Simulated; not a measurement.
# AlN (P6_3mc) under several functionals

**Measured values to compare with.**

A printed reference work, monograph reports, for a bulk crystal of AlN: lattice constant a 3.11197 ± 0.00002 Å.

“Self-assembly of well-separated AlN nanowires directly on sputtered metallic TiN films”, 2019, arxiv:1910.07391 quotes, for a bulk crystal of AlN: lattice constant c 4.9808 Å.

Plane-wave DFT with scalar-relativistic PAW potentials. The same structure was relaxed (cell and atoms, symmetry kept) in separate runs at each level. No spin polarisation.

```tsv
level	cutoff (eV)	k mesh	V (Å³/atom)	a (Å)	c (Å)	gap (eV)
LDA	420	12×12×6	10.211	3.089	4.943	4.42
r2SCAN	500	12×12×6	10.403	3.107	4.978	4.88
PBE+D3(BJ)	420	12×12×6	10.422	3.109	4.979	4.21
PBE	420	12×12×6	10.645	3.130	5.018	4.03
```

Problem. Where does PBEsol (420 eV, k mesh 12×12×6) fall?

Solution. V (Å³/atom) 10.460, a (Å) 3.114, c (Å) 4.983, gap (eV) 4.10. Its volume is between those of PBE+D3(BJ) and PBE. The usual order of volumes, LDA < PBEsol < PBE, holds here (10.211, 10.460, 10.645 Å³/atom). As a rule LDA overbinds; PBEsol, built on the gradient expansion of slowly varying densities, lies between LDA and PBE; PBE's stronger gradient term for exchange weakens bonds. Adding D3 to PBE changes the volume by -2.1 %; the term is attractive, so it pulls cells in. r2SCAN lies 2.3 % under PBE in volume. Each gap belongs to its own cell, so it mixes the functional's effect with that of the volume; gaps are the least found on the k mesh or on a band path.

For PBE: A measured lattice constant a of AlN is 3.11197 Å (a printed reference work, monograph); the calculated 3.130 Å misses it by +0.6 %. Against the measured lattice constant c of AlN, 4.9808 Å (quoted in “Self-assembly of well-separated AlN nanowires directly on sputtered metallic TiN films”, 2019, arxiv:1910.07391), the calculated 5.018 Å is off by +0.7 %. The calculations are for 0 K without zero-point motion.

Wall-clock times with 4 atoms in the input: r2SCAN cell relaxation, 8.9 s on 2 threads; PBE+D3(BJ) cell relaxation, 12 s on 2 threads; PBEsol cell relaxation, 13 s on one thread; PBE cell relaxation, 18 s on 2 threads; LDA cell relaxation, 35 s on one thread. They ran on various AMD EPYC, Arm Neoverse and Intel Xeon processors. Launch command of the longest: `dft run input.yaml --threads 1 --pin off --max-ram 3072MiB --backend cpu --events-out ev --progress --plain --runs-dir out`. Each time covers all that its run computed. The hosts were shared, so the times are rough. The program was a development build.
